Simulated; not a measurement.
# Structure relaxation of CsTlCl3

The calculation used DFT PBE, scalar-relativistic, plane waves, PAW. Cutoff 420 eV, Γ-centred k mesh, Gaussian smearing, no spin polarisation in the final step.

A relaxed cell is given with its space group left out.

```
Cs Tl Cl
1.0
     0.00000    5.66942    5.66942
     5.66942    0.00000    5.66942
     5.66942    5.66942    0.00000
Cs Tl Cl
2 2 6
Cartesian
  8.5041 8.5041 8.5041
  2.8347 2.8347 2.8347
  5.6694 5.6694 5.6694
  0.0000 0.0000 0.0000
  2.6423 5.6694 5.6694
  5.6694 5.6694 2.6423
  8.6965 5.6694 5.6694
  5.6694 2.6423 5.6694
  5.6694 8.6965 5.6694
  5.6694 5.6694 8.6965
```

Formation energies are uncorrected and refer to the elements' standard structures at the same level (Cl₂ as a molecule).

What space group does it have?

Fm-3m (No. 225). Conventional cell: a = 11.339 Å. Cs is coordinated by 12 Cl at 4.01 Å; Tl on Wyckoff site b (1 atom of the primitive cell) is coordinated by 6 Cl at 3.03 Å; Tl on Wyckoff site a (1 atom of the primitive cell) has 6 Cl at 2.64 Å; Cl is coordinated by 1 Tl at 2.64 Å and 1 Tl at 3.03 Å.

How far does it lie from the elements in energy?

-1.364 eV/atom.

Is it a metal?

No, the gap on the 4×4×4 mesh is 1.03 eV.

The final run used a 4×4×4 mesh on its 10-atom cell and 0.02 eV smearing. Spin–orbit coupling is left out.

Cost: 2 runs of about 0.96 core-minutes in all, on Arm Neoverse V2 (shared hosts).